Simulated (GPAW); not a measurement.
Crystal: InPt3 (Yixunite).

```
Pt In
1.0
     3.98800    0.00000    0.00000
     0.00000    3.98800    0.00000
     0.00000    0.00000    3.98800
Pt In
3 1
Direct
  0.50000 0.00000 0.50000
  0.00000 0.50000 0.50000
  0.50000 0.50000 0.00000
  0.00000 0.00000 0.00000
```

Base run:

| Property | Result |
| --- | --- |
| Program | GPAW 26.7.0 |
| Functional | PBEsol |
| Potentials or basis | PAW data sets generated in the run's folder for this functional |
| Cutoff | 600 eV |
| Basis | pw |
| k mesh | 7 × 7 × 7 |
| Occupations | fermi-dirac, width 0.05 eV |
| Spin | no spin polarisation |

Its results: pressure 0.6 GPa.

The run is repeated on the same cell with these changes: functional from PBEsol to LDA; potentials or basis from PAW data sets generated in the run's folder for this functional to the program's PAW data sets (release 1.2.1) made for this functional. What comes out?

Pressure -4.7 GPa.

Wall times with 4 atoms in the input: PBEsol single point, 45 s; LDA band structure, 2.5 min. They ran on one thread of Arm Neoverse V2. This isn't a like-for-like benchmark. The hosts were shared with other jobs, which can slow a run.
